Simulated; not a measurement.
# SrIr2: computed properties

Method: DFT PBE, scalar-relativistic, plane waves, PAW.

Cutoff 420 eV; k points 8×8×8 on the computed 6-atom cell (Γ-centred); Gaussian smearing, width 0.10 eV; no spin polarisation.

The structure is relaxed at this level of theory with its symmetry kept. Whether it is the stable form of this composition wasn't checked.

Space group Fd-3m:1 (No. 227). a = 7.746 Å, b = 7.746 Å, c = 7.746 Å, α = 90.00°, β = 90.00°, γ = 90.00°
```tsv
atom	site	symmetry	x	y	z
Sr	8b	-43m	0.0000	0.0000	0.5000
Ir	16c	.-3m	0.1250	0.1250	0.1250
```

(1) Formation energy from the elements' standard states (uncorrected)?

(2) Density of states at the Fermi level?

(3) Löwdin character within 0.5 eV of the Fermi level?

(4) Bulk modulus?

(5) Its pressure derivative?

(6) Bader charges (e)?

Spin-orbit coupling is left out, which matters for the bands of heavy elements.

Answers

(1) -0.255 eV/atom.

(2) 7.78 states/eV per cell.

(3) Ir 5d 92 %, unprojected 5 %.

(4) 148 GPa.

(5) 4.8.

(6) Sr (2 in the cell) 1.28, Ir (4 in the cell) -0.64.

Cost: 9 runs of about 2.8 core-minutes in all, on Arm Neoverse V2 (shared hosts).